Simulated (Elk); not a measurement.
**BaAlGe with the speed of light scaled**

```
Ba Al Ge
1.0
     4.35262    0.00000    0.00000
    -2.17631    3.76948    0.00000
     0.00000    0.00000    5.22777
Ba Al Ge
1 1 1
Direct
  0.00000 0.00000 0.00000
  0.66667 0.33333 0.50000
  0.33333 0.66667 0.50000
```

The cell is Materials Project entry mp-13272, used as a structure alone.

Computed with Elk 11.2.3 (with local patches); functional LDA, scalar-relativistic. Settings: a Γ-centred 8×8×6 k mesh, Fermi–Dirac smearing of 0.054 eV, R·Kmax = 7.5, lmax = 8, sphere radii Ba 2.74, Al 2.15, Ge 2.35 bohr, no spin polarisation. Methods: all-electron APW+lo with Dirac cores.

Spin–orbit coupling is left out of the bands (the Dirac cores keep it), which matters for the heavy atoms. Elk's basis wasn't converged run by run.

The speed of light is multiplied by the factor in the first column at a fixed cell: 100 is the non-relativistic limit, and factors under 1 make relativity stronger than in nature. Core levels are depths below the Fermi level (valence top where gapped); d and s states are counted within 12 eV under the Fermi level.

```csv
c/c0,"N(EF), interpolated DOS (states/eV/atom)",Ba 4s (eV),Ba 4p splitting (eV),filled s in the sphere (e),"sphere electrons − Z, Ba"
1,?,237.1,15.48,0.05,-2.412
1.15,0.67,232.0,11.36,0.05,-2.419
1.3,0.67,228.8,8.72,0.05,-2.423
1.5,0.68,226.0,6.44,0.05,-2.427
100,0.69,218.1,0.00,0.05,-2.440
```

What belongs in the row "1", column "N(EF), interpolated DOS (states/eV/atom)"?

0.66.

How does the Ba 4p splitting scale with c?

From c/c0 = 1 to 1.5 it falls from 15.48 to 6.44 eV, a power of c^-2.16. First-order theory gives c^−2; the excess comes from higher orders in (Z/c)², which pull the p1/2 state in.

Run times: 5 timed runs behind this (inputs of 3 atoms) needed 90 to 94 s of wall time each (median 91 s), on one thread of AMD EPYC 7R43 (Zen 3). Launch command: `OMP_NUM_THREADS=1 elk`. The hosts were shared with other jobs.
